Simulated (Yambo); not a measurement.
A run of Yambo 5.3.0:

Contents of optics0.in:

```
optics
chi
Chimod= "IP"
% BndsRnXd
 1 | 24 |
%
% LongDrXd
 1 | 1 | 1 |
%
% QpntsRXd
 1 | 1 |
%
% EnRngeXd
 0 | 30 | eV
%
% DmRngeXd
 0.05 | 0.05 | eV
%
ETStpsXd= 300
```

File scf.in:

```
&CONTROL
  calculation = 'scf'
  prefix = 'pwscf'
  outdir = './tmp'
  pseudo_dir = './pseudo'
/
&SYSTEM
  ibrav = 0
  nat = 2
  ntyp = 2
  ecutwfc = 82
  nbnd = 15
  occupations = 'smearing'
  smearing = 'fd'
  degauss = 0.00367493
  force_symmorphic = .true.
/
&ELECTRONS
  conv_thr = 4d-10
  electron_maxstep = 120
  mixing_beta = 0.5
/
ATOMIC_SPECIES
Nb    92.9064 Nb.upf
C     12.0110 C.upf
CELL_PARAMETERS angstrom
   0.0000000000    2.2345500000    2.2345500000
   2.2345500000    0.0000000000    2.2345500000
   2.2345500000    2.2345500000    0.0000000000
ATOMIC_POSITIONS crystal
Nb     0.0000000000    0.0000000000    0.0000000000
C      0.5000000000    0.5000000000    0.5000000000
K_POINTS automatic
18 18 18 0 0 0
```

The input nscf.in:

```
&CONTROL
  calculation = 'nscf'
  prefix = 'pwscf'
  outdir = './tmp'
  pseudo_dir = './pseudo'
/
&SYSTEM
  ibrav = 0
  nat = 2
  ntyp = 2
  ecutwfc = 82
  nbnd = 34
  occupations = 'smearing'
  smearing = 'fd'
  degauss = 0.00367493
  force_symmorphic = .true.
/
&ELECTRONS
  conv_thr = 1d-08
  diago_full_acc = .true.
  diago_thr_init = 1d-06
/
ATOMIC_SPECIES
Nb    92.9064 Nb.upf
C     12.0110 C.upf
CELL_PARAMETERS angstrom
   0.0000000000    2.2345500000    2.2345500000
   2.2345500000    0.0000000000    2.2345500000
   2.2345500000    2.2345500000    0.0000000000
ATOMIC_POSITIONS crystal
Nb     0.0000000000    0.0000000000    0.0000000000
C      0.5000000000    0.5000000000    0.5000000000
K_POINTS automatic
18 18 18 0 0 0
```

Potentials or basis: PseudoDojo 0.4.1 SR PBEsol standard.

The run is started by

```console
$ OMP_NUM_THREADS=1 pw.x -in scf.in > scf.out
$ OMP_NUM_THREADS=1 pw.x -in nscf.in > nscf.out
$ cd tmp/pwscf.save; p2y; mv SAVE ../..; cd ../..
$ OMP_NUM_THREADS=1 yambo
$ OMP_NUM_THREADS=1 yambo -F optics0.in -J optics0 -C optics0_out
```

Hardware: 1 thread of Arm Neoverse V1, with other jobs on the host.

Question: Estimate the wall time of this run.

Answer: It took 3.3 min on 1 thread of Arm Neoverse V1 (shared host).
